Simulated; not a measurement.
A plane-wave DFT run (scalar-relativistic PAW potentials unless the input names others): input and command.

```yaml
crystal:
  lattice:
    - [-2.7486505188, -2.7486505188, -3.6776271845]
    - [2.7486505188, -2.7486505188, 3.6776271845]
    - [-2.7486505188, 2.7486505188, 3.6776271845]
  atoms:
    - { symbol: Xx, position: [0.0, 0.0, 0.5], spin: 2.0 }
    - { symbol: V, position: [0.0, 0.5, 0.0], spin: 2.0 }
    - { symbol: V, position: [0.5, 0.0, 0.0], spin: 2.0 }
    - { symbol: V, position: [0.5, 0.5, 0.5], spin: 2.0 }
    - { symbol: Ir, position: [1.0, 1.0, 0.0] }
    - { symbol: Ir, position: [0.0, 0.5, 0.5] }
    - { symbol: Ir, position: [0.5, 1.0, 0.5] }
    - { symbol: Ir, position: [0.5, 0.5, 0.0] }
basis:
  ecutwfc: 420
kpoints:
  mp_grid: { grid: [10, 10, 10] }
hamiltonian:
  xc: pbe
scf:
  occupations: { method: gaussian, width: 0.1 }
  max_iter: 60
output:
  forces: true
  eigenvalues: true
  stress: true
magnetization:
  spin_polarized: true
```

```bash
dft run input.yaml --threads 1 --pin off --max-ram 2560MiB --backend cpu --events-out ev --progress --plain --runs-dir out
```

Question: What will the program do with this input?

Answer: The program refuses it, because of an unknown element (crystal.atoms[0].symbol: "V" → "Xx"). With the sound run's settings it is accepted.

Abridged log:
```
Error: YAML parse error: error: line 7 column 17: `Xx` is not an element symbol (H … Og, case-exact)
 --> <input>:7:17
  |
5 |     - [-2.7486505188, 2.7486505188, 3.6776271845]
6 |   atoms:
7 |     - { symbol: Xx, position: [0.0, 0.0, 0.5], spin: 2.0 }
  |                 ^ `Xx` is not an element symbol (H … Og, case-exact)
8 |     - { symbol: V, position: [0.0, 0.5, 0.0], spin: 2.0 }
9 |     - { symbol: V, position: [0.5, 0.0, 0.0], spin: 2.0 }
  |
```